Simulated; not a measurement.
This GaPt structure is the end of a relaxation. It was relaxed at this level from a Materials Project cell.

Method: DFT PBE, scalar-relativistic, plane waves, PAW. Cutoff 420 eV, Γ-centred mesh, Gaussian smearing, no spin polarisation.

```cif
data_structure
_symmetry_space_group_name_H-M 'P 1'
_symmetry_Int_Tables_number 1
_cell_length_a 4.9711
_cell_length_b 4.9711
_cell_length_c 4.9711
_cell_angle_alpha 90.000
_cell_angle_beta 90.000
_cell_angle_gamma 90.000
_cell_volume 122.85
loop_
_atom_site_label
_atom_site_type_symbol
_atom_site_fract_x
_atom_site_fract_y
_atom_site_fract_z
_atom_site_occupancy
Ga1 Ga 0.09292 0.09292 0.09292 1
Ga2 Ga 0.40708 0.90708 0.59292 1
Ga3 Ga 0.90708 0.59292 0.40708 1
Ga4 Ga 0.59292 0.40708 0.90708 1
Pt1 Pt 0.39723 0.39723 0.39723 1
Pt2 Pt 0.10277 0.60277 0.89723 1
Pt3 Pt 0.60277 0.89723 0.10277 1
Pt4 Pt 0.89723 0.10277 0.60277 1
```

The zero of energy is the elements' standard structures at the same level; no fitted shifts are applied.

Question: Find its symmetry and describe it.

Answer: P2_13 (No. 198), the FeSi (B20) type. Conventional cell: a = 4.971 Å. Ga is surrounded by 7 Pt at 2.62–2.72 Å and 6 Ga at 3.08 Å; Pt is surrounded by 7 Ga at 2.62–2.72 Å and 6 Pt at 3.06 Å.

Question: How far does it lie from the elements in energy?

Answer: −0.62 eV/atom. Whether it is stable depends on the other phases of the system, which aren't compared here.

Question: Is it a metal?

Answer: Yes, bands cross the Fermi level on the 8×8×8 mesh.

The last run used an 8×8×8 mesh for its 8-atom cell and Gaussian smearing of 0.10 eV. These runs have no spin–orbit coupling, which can matter for Pt. A structure relaxed within its symmetry needn't be a true minimum.

Wall-clock times with 8 atoms in the input, where recorded: PBE single point, 24 s; PBE cell relaxation (2 runs), 1.9 to 7.9 min each. They ran on one thread of Intel Xeon at 2.5 GHz (Skylake/Cascade Lake). Launch command: `dft run input.yaml --threads 1 --pin off --max-ram 2560MiB --backend cpu --events-out ev --progress --plain --runs-dir out`. Each time covers all that its run computed. The hosts were shared with other jobs. The program was a development build.
